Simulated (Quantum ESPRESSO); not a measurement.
YbSi2: equation of state with PBEsol

The system is YbSi2.

```
Yb Si
1.0
     3.77100    0.00000    0.00000
    -1.88550    3.26578    0.00000
     0.00000    0.00000    4.09800
Yb Si
1 2
Direct
  0.00000 0.00000 0.00000
  0.66667 0.33333 0.50000
  0.33333 0.66667 0.50000
```

| Quantity | Value |
| --- | --- |
| Program | Quantum ESPRESSO 7.5 |
| Task | equation of state |
| Functional | PBEsol |
| Potentials or basis | SSSP 1.3 efficiency PBE |
| Cutoff | 748 eV |
| Density cutoff | 5987 eV |
| k mesh | 8 × 8 × 7 |
| Occupations | fermi-dirac, width 0.05 eV |
| Spin | collinear spin, ferromagnetic start |
| Starting moments | [1.0, 0.0, 0.0] μB |

```json
{
  "Equilibrium volume": "18.55 Å³/atom (rough: see the caveat)",
  "Bulk modulus at fixed shape and positions": "92 GPa (rough)"
}
```

Energy against volume, from the lowest point:
```tsv
volume (Å³/atom)	energy (meV/atom)
15.813	145.41
16.150	105.45
16.486	72.64
16.823	46.28
17.159	25.75
17.496	10.50
17.832	0.00
```

All runs of the series together: 13 min on 2 threads of Arm Neoverse V1 (shared host).

Caveat: the potentials were made for another functional, which shifts forces and pressure; the minimum lies near or beyond the end of the volumes run; the cell was scaled at fixed shape and fractional positions, which overstates the stiffness of a crystal with free parameters, most of all of layers and chains; without U or exact exchange the f levels are misplaced, which can close gaps and shift moments and volumes. The state reached can hang on the start; a lower one may exist.
